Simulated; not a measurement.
**Th2CuP3O12 — ¹⁷O nuclear quadrupole resonance**

Cell: an entry of the Crystallography Open Database (COD) whose atoms were relaxed with PBE, the cell held.

```cif
data_Th2CuP3O12
_symmetry_space_group_name_H-M 'C2/c'
_symmetry_Int_Tables_number 15
_cell_length_a 22.0251
_cell_length_b 6.7420
_cell_length_c 7.0190
_cell_angle_alpha 90.000
_cell_angle_beta 108.562
_cell_angle_gamma 90.000
loop_
_atom_site_label
_atom_site_type_symbol
_atom_site_symmetry_multiplicity
_atom_site_Wyckoff_symbol
_atom_site_fract_x
_atom_site_fract_y
_atom_site_fract_z
Th Th 8 f 0.3600 0.6440 0.3746
Cu Cu 4 b 0.5000 0.0000 0.0000
P7 P 8 f 0.6812 0.1794 0.1682
P11 P 4 e 0.5000 0.6416 0.2500
O13 O 8 f 0.6443 0.9844 0.1090
O17 O 8 f 0.6506 0.3134 0.2967
O21 O 8 f 0.7515 0.1408 0.2871
O25 O 8 f 0.6735 0.3120 0.9807
O29 O 8 f 0.4641 0.7784 0.3596
O33 O 8 f 0.9470 0.0152 0.1096
```

One atom of each set is listed; the run and its k-mesh use a cell of 36 atoms with edges of 11.52, 11.52, 7.02 Å.

All values are calculated (DFT, PBE, plane waves and PAW, scalar-relativistic, 420 eV cutoff, Γ-centred 3×3×3 k-points, Fermi–Dirac smearing 0.02 eV), not measured.

¹⁷O: I = 5/2, Q = -25.58 mb (year-2017 value). Static lattice, zero field.

Task: At which frequencies do the ¹⁷O NQR lines lie?

Result: For I = 5/2 and η = 0 the lines are 3|C_Q|/20 and twice that; η pulls their ratio below 2. At large η the states mix, and weaker lines appear at sums of the main ones; lines under 5 % of the strongest are left out.

```tsv
site	atoms	V_zz (10²¹ V/m²)	C_Q (MHz)	η	line frequencies (MHz)
O13	4	8.96	-5.54	0.05	0.833, 1.66
O17	4	8.60	-5.32	0.36	0.905, 1.56
O21	4	9.23	-5.71	0.04	0.858, 1.71
O25	4	8.89	-5.50	0.44	0.985, 1.59
O29	4	8.74	-5.41	0.78	1.23, 1.48, 2.71
O33	4	9.21	-5.69	0.30	0.936, 1.68
```

At O13, O17, O25 and O33 V_zz points along its bond to P (within 5°) in each case. At O21 V_zz points along the shorter of its two bonds, to P (within 2°).

Without spin–orbit coupling the gradients at and beside Th can be off by some per cent, at some sites by more.

Time and hardware: a run of the calculation behind this (36 atoms in its input) took 9.9 min on one thread of Arm Neoverse V1. The command was `dft run input.yaml --threads 1 --pin off --max-ram 3072MiB --backend cpu --events-out ev --progress --plain --runs-dir out`. The host was shared, so the time is rough. The program was a development build.
